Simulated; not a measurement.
# LuAs: how the settings move a single-point run

How sensitive is a single-point run of LuAs to its settings? A reference run comes first, then one run with altered input.

Program: an electronic-structure code. Level of theory: reference: DFT, r2SCAN, all-electron PAW with datasets made for the crystal, scalar-relativistic. These are calculated values, not measurements.

### Step 1. Starting point

It takes space group Fm-3m (No. 225, cubic). Conventional cell: a = 5.600 Å, b = 5.600 Å, c = 5.600 Å, α = 90.00°, β = 90.00°, γ = 90.00°. Lu (site symmetry m-3m) has 6 As at 2.80 Å as nearest neighbours. As (site symmetry m-3m) is surrounded by 6 Lu at 2.80 Å.

Coordinates:

```
CELL_PARAMETERS angstrom
0.00000 2.79983 2.79983
2.79983 0.00000 2.79983
2.79983 2.79983 0.00000
ATOMIC_POSITIONS crystal
Lu 0.50000 0.50000 0.50000
As 0.00000 0.00000 0.00000
```

### Step 2. The reference run

The input, input.yaml:

```yaml
crystal:
  lattice:
    - [0.0, 2.7998321158, 2.7998321158]
    - [2.7998321158, 0.0, 2.7998321158]
    - [2.7998321158, 2.7998321158, 0.0]
  atoms:
    - { symbol: Lu, position: [0.5, 0.5, 0.5] }
    - { symbol: As, position: [0.0, 0.0, 0.0] }
kpoints:
  mp_grid: { grid: [10, 10, 10] }
scf:
  occupations: { method: fermi_dirac, width: 0.08 }
hamiltonian:
  xc: r2scan
  pseudopotentials: { kind: all_electron, datasets: crystal }
output:
  forces: true
  stress: true
  eigenvalues: true
  efg: { contact_densities: true }
```

Started as:

```
$ dft run input.yaml --threads 1 --pin off --max-ram 2048MiB --backend cpu --events-out ev --progress --plain --runs-dir out
```

The main lines of its log:

```text
[...]
Basis set: ecut = 340 eV, 609 PW (Γ), exchange–correlation on 96×96×96 points (27 copies of the dense FFT grid, shifted against one another)
[...]
k-points: 47 of 1000
[...]
SCF iter   1: F=—  HF=-457823.442618 eV  |F-HF|=—  |Δ(HF+E_count)|=         —  Δρ=4.04e-2  dr2=1.26e0  dr2_τ=2.56e-2  ethr=3.30e-3  ⟨swp⟩=4.6  Hψ=5420  notcnv=0
preconditioner: auto → none  [insulator: Δε(μ)=0.403 eV  Ē_g=13.467 eV  σ=0.080 eV  W_gap=0.66  n_scr=14 (ndim 8)  ℏωp=29.7 eV  f_vac=0.000  D(μ)=0.13/eV (n_scr^D=0)  ε∞_Penn≈5.8]
[...]
SCF iter   2: F=—  HF=-457823.312085 eV  |F-HF|=—  |Δ(HF+E_count)|=   1.31e-1  Δρ=1.53e-2  dr2=6.42e-2  dr2_τ=8.46e-3  ethr=1.61e-4  ⟨swp⟩=2.3  Hψ=4857  notcnv=0
[...]
SCF iter  10: F=—  HF=-457823.364131 eV  |F-HF|=—  |Δ(HF+E_count)|=   2.97e-7  Δρ=2.34e-6  dr2=1.55e-9  dr2_τ=2.39e-10  ethr=2.13e-10  ⟨swp⟩=3.1  Hψ=2767  notcnv=0
SCF iter  11: F=-457823.364131 eV  HF=-457823.364131 eV  |F-HF|=2.10e-9  |Δ(HF+E_count)|=   3.78e-9  Δρ=1.16e-6  dr2=7.65e-10  dr2_τ=3.64e-11  ethr=3.87e-12  ⟨swp⟩=4.0  Hψ=3131  notcnv=0
[...]
SCF converged after 11 iterations
Free energy (F): -457823.364132 eV
[...]
E sigma→0 (E₀):  -457823.362087 eV
[...]
Fermi energy:    15.297866 eV
[...]
  P = ⅓ Tr σ = 3.7567 GPa (37.567 kbar)
[...]
```

It took 18 s on 1 thread of Arm Neoverse V2, shared host; peak memory 0.74 GiB.

### Step 3. Variant: xc pbesol

input.yaml: that of step 2 with these lines changed.

```diff
@@ -13,3 +13,3 @@
 hamiltonian:
-  xc: r2scan
+  xc: pbesol
   pseudopotentials: { kind: all_electron, datasets: crystal }
```

Started as:

```
$ dft run input.yaml --threads 1 --pin off --max-ram 2048MiB --backend cpu --events-out ev --progress --plain --runs-dir out
```

The program printed:

```text
hamiltonian.pseudopotentials.datasets: crystal makes datasets for this crystal and solves the spheres of its atoms anew in each pass: cutoff 340.0 eV, the density's 1360.0 eV; for an error of 0.50 meV an atom under PBE, 1.0 meV for the cell; an energy difference from a run of another recipe may be off by several times the error for the cell, under r2SCAN by more, where some 0.1 meV an atom stays at smaller errors; As in spheres of 1.376 Å, 5 of its electrons in bands, 10 on its site; Lu in spheres of 1.376 Å, 25 of its electrons in bands; only band paths and densities of states list, in semicore columns, the levels of the semicore shells that are solved separately: 3d of As
Lu: output.efg is read without spin–orbit coupling, which moves field gradients at and beside such atoms by some per cent and up to a factor of two; PAW files take it under magnetization.noncollinear and magnetization.spin_orbit
Engine: dft
Pseudopotentials: kind: all_electron
Pseudopotential: Lu, paw, valence charge 25, recommended cutoff 340 eV (normal), Koelling and Harmon's equation, gaussian nucleus
Pseudopotential: As, paw, valence charge 15, recommended cutoff 340 eV (normal), Koelling and Harmon's equation, gaussian nucleus
Functional definition: PBEsol
  exchange = pbesol_x
  correlation = pbesol_c
Crystal: 2 atoms, lattice volume = 43.896 Å³
Basis set: ecut = 340 eV, 609 PW (Γ), exchange–correlation on 48×48×48 points (8 copies of the dense FFT grid, shifted against one another)
Bands: 19, of which v1, the nominal top of the filled ones, is band 15 counted from 1 (14 counted from 0)
Symmetry: 48 space group operations
Space group: Fm-3m (ITA 225), of the structure as read, at distance tolerance 3.5e-5 Å
k-points: 47 of 1000
Non-local potential: Lu, projectors of the file, l = 0: 2, l = 1: 2, l = 2: 1, l = 3: 2
Non-local potential: As, projectors of the file, l = 0: 1, l = 1: 1
PAW form: soft (Blöchl's): semilocal exchange-correlation on the pseudo side does not see the compensation charge
PAW one-centre angular grid: Lu, 590 points (default); XC on its mesh's 1827 points in the sphere
PAW one-centre angular grid: As, 110 points (default); XC on its mesh's 1909 points in the sphere
Initial density: superposition of atomic densities (neutral atoms: chi_scale 0, normalization atom)
Initial wavefunctions: pseudopotential atomic-orbital guess
Functional: x = pbesol(κ = 0.804, μ = 0.12345679012345678), c = pbesol(β = 0.046)
iter 1 solved again at ethr=4.28e-3 eV; its pass at ethr=1.00e-1 eV (dr2=1.28e0 eV) is discarded
SCF iter   1: F=—  HF=-457606.179659 eV  |F-HF|=—  |Δ(HF+E_count)|=         —  Δρ=3.80e-2  dr2=1.18e0  ethr=4.28e-3  ⟨swp⟩=4.1  Hψ=4421  notcnv=0
preconditioner: auto → none  [insulator: Δε(μ)=0.308 eV  Ē_g=12.566 eV  σ=0.080 eV  W_gap=0.65  n_scr=14 (ndim 8)  ℏωp=29.7 eV  f_vac=0.000  D(μ)=0.15/eV (n_scr^D=0)  ε∞_Penn≈6.6]
iter 2 solved again at ethr=2.67e-4 eV; its pass at ethr=3.93e-3 eV (dr2=8.02e-2 eV) is discarded
SCF iter   2: F=—  HF=-457605.913460 eV  |F-HF|=—  |Δ(HF+E_count)|=   2.66e-1  Δρ=1.47e-2  dr2=8.42e-2  ethr=2.67e-4  ⟨swp⟩=2.8  Hψ=3943  notcnv=0  defer=5
SCF iter   3: F=—  HF=-457605.902284 eV  |F-HF|=—  |Δ(HF+E_count)|=   1.12e-2  Δρ=6.45e-3  dr2=1.67e-2  ethr=2.67e-4  ⟨swp⟩=3.2  Hψ=2534  notcnv=0  defer=1
SCF iter   4: F=—  HF=-457605.902963 eV  |F-HF|=—  |Δ(HF+E_count)|=   6.78e-4  Δρ=2.46e-3  dr2=1.88e-3  ethr=5.56e-5  ⟨swp⟩=3.1  Hψ=2663  notcnv=0  defer=1
SCF iter   5: F=—  HF=-457605.905697 eV  |F-HF|=—  |Δ(HF+E_count)|=   2.73e-3  Δρ=4.10e-4  dr2=4.74e-5  ethr=6.26e-6  ⟨swp⟩=3.0  Hψ=2185  notcnv=0  defer=2
SCF iter   6: F=—  HF=-457605.905953 eV  |F-HF|=—  |Δ(HF+E_count)|=   2.56e-4  Δρ=2.00e-4  dr2=1.03e-5  ethr=1.58e-7  ⟨swp⟩=3.1  Hψ=2152  notcnv=0  defer=2
SCF iter   7: F=—  HF=-457605.906094 eV  |F-HF|=—  |Δ(HF+E_count)|=   1.42e-4  Δρ=6.27e-5  dr2=2.10e-6  ethr=3.43e-8  ⟨swp⟩=3.2  Hψ=2340  notcnv=0  defer=1
SCF iter   8: F=—  HF=-457605.906005 eV  |F-HF|=—  |Δ(HF+E_count)|=   8.94e-5  Δρ=1.67e-5  dr2=1.02e-7  ethr=7.01e-9  ⟨swp⟩=3.1  Hψ=1810  notcnv=0  defer=1
SCF iter   9: F=-457605.906005 eV  HF=-457605.906005 eV  |F-HF|=6.98e-10  |Δ(HF+E_count)|=   1.18e-7  Δρ=1.62e-6  dr2=9.89e-10  ethr=3.39e-10  ⟨swp⟩=3.2  Hψ=2324  notcnv=0  defer=1
SCF 1 converged in 9 iterations: F = -457605.906005 eV  dr2 = 9.89e-10
  Residual-converged pass: ⟨swp⟩=3.6  Hψ=1922  notcnv=0  max |occ|·‖R‖ = 5.2e-6 eV (tolerance 5.3e-6 eV)  dr2=1.16e-9  dr2_onsite=8.11e-10  max |Δocc| = 2.1e-9
SCF converged after 9 iterations
Free energy (F): -457605.906005 eV
Harris-Foulkes:  -457605.906005 eV  (|F-HF|=6.98e-10)
Internal energy: -457605.899804 eV  (E = F + TS)
E sigma→0 (E₀):  -457605.902904 eV
Entropy (-TS):   -0.006201 eV (-3.101 meV/atom)
Past the cutoff: the bands carry plane waves up to 1.75 times it, of which those up to 1.5 times it add -0.000569 eV an atom, each by itself; the spheres take 0.000231 eV an atom off the energy for waves past 1.75 times it
By the cutoff:   a pressure is off by up to 0.006 GPa (1.2 times the spheres' own share and the shells' term, over an atom's volume, and 0.004 GPa: a bound that held against runs at twice the plane waves)
Past the cutoffs: a stress includes 0.0032 GPa for waves and charges beyond them, in addition to the slope of what the spheres take
In the spheres:  the bands' charges fall short by 5.3e-7 e at most (sound up to 1e-3), those of shells solved beside the bands by 1.2e-7 e (sound up to 5e-4)
Fermi energy:    15.195321 eV
--- Per-component energies (eV) ---
  The terms above E_closure are by the made datasets' own strengths, without shells solved beside the bands.
--- Forces (eV/Å), atoms counted from 1 ---
  atom   1  Lu     0.00000000    -0.00000000    -0.00000000
  atom   2  As    -0.00000000     0.00000000     0.00000000
  max |Σ_I F_I| component: 3.59e-29 eV/Å
--- Stress (GPa, compression-positive) ---
        0.459808      -0.000000      -0.000000
       -0.000000       0.459808      -0.000000
       -0.000000       0.000000       0.459808
  P = ⅓ Tr σ = 0.4598 GPa (4.598 kbar)
  It holds what live shells' own plane waves past their cutoff add
--- PAW observables at the nuclei: V_zz in 10²¹ V/m², potentials from the cell's mean, atoms counted from 1 ---
  atom   1  Lu V_zz =    -0.000000   η = 0.0000   by run symmetry: forbidden
            electrostatic potential = -13867.064777 V   contact ρ = 6952879.963647 e/Å³
  atom   2  As V_zz =    -0.000000   η = 0.0000   by run symmetry: forbidden
            electrostatic potential = -4519.244028 V   contact ρ = 235113.616474 e/Å³
--- Band table (eV; the first three rows and the last of 47) ---
  k-point 0: bands = ["-40.7001", "-11.3602", "-11.3602", "-11.3602", "3.4076", "10.4351", "10.4351", "10.4351", "10.4804", "10.5315", "10.5315", "10.5315", "15.9092", "15.9092", "15.9092", "16.6581", "16.6581"]
  k-point 1: bands = ["-40.6997", "-11.3764", "-11.3610", "-11.3610", "3.5418", "10.4300", "10.4408", "10.4408", "10.4826", "10.5278", "10.5278", "10.5316", "14.7044", "15.2151", "15.2151", "16.9210", "16.9210"]
  k-point 2: bands = ["-40.6985", "-11.4185", "-11.3630", "-11.3630", "3.9214", "10.4141", "10.4572", "10.4572", "10.4884", "10.5186", "10.5186", "10.5321", "13.0732", "14.3042", "14.3042", "17.2358", "17.4204"]
  k-point 46: bands = ["-40.6941", "-11.4693", "-11.4439", "-11.4154", "5.0734", "10.4540", "10.4780", "10.4927", "10.5076", "10.5093", "10.5178", "10.5277", "12.1339", "12.5522", "12.6018", "17.4519", "18.6581"]
```

Run time: 11 s. Hardware: 1 thread of Arm Neoverse V2, shared host; peak memory 0.69 GiB.

After a change of functional the difference of the totals has no physical meaning; the pressure goes from 3.8 to 0.5 GPa. At this fixed cell a lower pressure means that this functional prefers a smaller volume than the reference. Cost: 9 SCF cycles against 11, 11 s against 18 s.

### Step 4. Comparison

| run | ending | energy change | pressure (GPa) | gap (eV) | force (eV/Å) | cycles | time |
| --- | --- | --- | --- | --- | --- | --- | --- |
| reference | converged | - | 3.8 | 0.00 | 0.00 | 11 | 18 s |
| 1: xc pbesol | converged | not comparable | 0.5 | 0.00 | 0.00 | 9 | 11 s |

Residual by cycle in the longest SCF loop of each run; runs are numbered as in the table. The quantity is the density residual dr2, in eV.

| cycle | reference | run 1 |
| --- | --- | --- |
| 1 | 1.26 | 1.18 |
| 2 | 0.0642 | 0.0842 |
| 3 | 0.293 | 0.0167 |
| 4 | 0.00148 | 0.00188 |
| 5 | 4.3e-5 | 4.7e-5 |
| 6 | 2.1e-4 | 1.0e-5 |
| 7 | 6.6e-5 | 2.1e-6 |
| 8 | 6.8e-7 | 1.0e-7 |
| 9 | 8.5e-8 | 9.9e-10 |
| 10 | 1.6e-9 | - |
| 11 | 7.7e-10 | - |

After a change of functional the difference of the totals has no physical meaning; the pressure goes from 3.8 to 0.5 GPa. At this fixed cell a lower pressure means that this functional prefers a smaller volume than the reference. Cost: 9 SCF cycles against 11, 11 s against 18 s.

Changed settings gave other datasets; differences in energy of a few meV/atom between such runs can come from the datasets alone.
